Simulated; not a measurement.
# TbS: single point with PBEsol

Crystal: TbS.

```
CELL_PARAMETERS angstrom
0.00000 2.75800 2.75800
2.75800 0.00000 2.75800
2.75800 2.75800 0.00000
ATOMIC_POSITIONS crystal
Tb 0.00587 0.99987 0.97864
S 0.50516 0.50821 0.50749
```

The cell isn't the ideal one: atoms moved at random, drawn with an rms of 0.05 Å.

| Quantity | Value |
| --- | --- |
| Program | unnamed code |
| Task | single point |
| Functional | PBEsol |
| Potentials or basis | built-in PAW |
| Cutoff | 420 eV (not typed: the program's choice for these potentials) |
| k mesh | 8 × 8 × 8 |
| Occupations | fermi-dirac, width 0.05 eV |
| Spin | collinear spin, ferromagnetic start |
| Starting moments | [6.0, 0.0] μB |

```
Pressure               : -0.8 GPa
Band gap on the k mesh : none (metal or under the smearing width)
Net moment             : 5.64 μB per cell
Absolute moment        : 5.77 μB per cell
Site moments           : Tb +5.66; S -0.02 μB
```

Stress tensor (GPa, compression positive):
```
-0.18 -0.50 -0.28
-0.50 -0.75  0.13
-0.28  0.13 -1.43
```

Levels at points of the mesh, in eV from the Fermi level:
Spin up:
| k point | band 13 | band 14 | band 15 | band 16 | band 17 | band 18 |
| --- | --- | --- | --- | --- | --- | --- |
| (0.00, 0.00, 0.00) | -2.45 | -2.38 | -2.38 | 0.20 | 0.29 | 0.34 |
| (0.00, 0.00, -0.50) | -3.93 | -3.81 | -3.79 | 2.69 | 3.27 | 3.40 |
| (0.00, -0.50, 0.00) | -3.93 | -3.82 | -3.79 | 2.64 | 3.19 | 3.42 |
| (0.00, -0.50, -0.50) | -3.80 | -3.11 | -2.97 | -1.91 | 2.52 | 3.41 |
| (-0.50, 0.00, 0.00) | -3.95 | -3.81 | -3.78 | 2.64 | 3.18 | 3.42 |
| (-0.50, 0.00, -0.50) | -3.81 | -3.13 | -2.99 | -1.85 | 2.52 | 3.41 |
| (-0.50, -0.50, 0.00) | -3.82 | -3.11 | -3.05 | -1.78 | 2.53 | 3.40 |
| (-0.50, -0.50, -0.50) | -3.93 | -3.81 | -3.79 | 2.72 | 3.31 | 3.41 |
Spin down:
| k point | band 5 | band 6 | band 7 | band 8 | band 9 | band 10 | band 11 | band 12 | band 13 | band 14 |
| --- | --- | --- | --- | --- | --- | --- | --- | --- | --- | --- |
| (0.00, 0.00, 0.00) | -14.69 | -3.35 | -3.34 | -3.32 | -0.12 | 0.31 | 0.32 | 0.44 | 0.51 | 0.54 |
| (0.00, 0.00, -0.50) | -13.16 | -6.69 | -4.86 | -4.84 | -0.19 | 0.01 | 0.08 | 0.24 | 0.27 | 0.41 |
| (0.00, -0.50, 0.00) | -13.15 | -6.69 | -4.84 | -4.81 | -0.20 | 0.01 | 0.08 | 0.25 | 0.26 | 0.41 |
| (0.00, -0.50, -0.50) | -14.09 | -4.68 | -3.72 | -3.67 | -1.75 | -0.01 | 0.08 | 0.14 | 0.40 | 0.40 |
| (-0.50, 0.00, 0.00) | -13.15 | -6.69 | -4.84 | -4.81 | -0.19 | 0.03 | 0.04 | 0.30 | 0.30 | 0.40 |
| (-0.50, 0.00, -0.50) | -14.09 | -4.68 | -3.77 | -3.67 | -1.71 | 0.00 | 0.08 | 0.15 | 0.39 | 0.40 |
| (-0.50, -0.50, 0.00) | -14.10 | -4.70 | -3.81 | -3.67 | -1.66 | 0.01 | 0.08 | 0.16 | 0.38 | 0.39 |
| (-0.50, -0.50, -0.50) | -13.17 | -6.69 | -4.87 | -4.86 | -0.19 | 0.01 | 0.08 | 0.23 | 0.27 | 0.41 |

Run time: 5 min on 2 threads of Intel(R) Xeon(R) Platinum 8259CL CPU @ 2.50GHz (Skylake/Cascade Lake), with other jobs on the host, peak memory 0.76 GiB.

Caveat: the magnetic or orbital state may not be the lowest; spin-orbit coupling is left out, which moves the levels of the heavy elements; without U or exact exchange the f levels are misplaced, which can close gaps and shift moments and volumes; the PAW data sets come from PBE, with cores solved anew for the run's functional, which leaves a small shift of forces and pressure. The state reached can hang on the start; a lower one may exist.
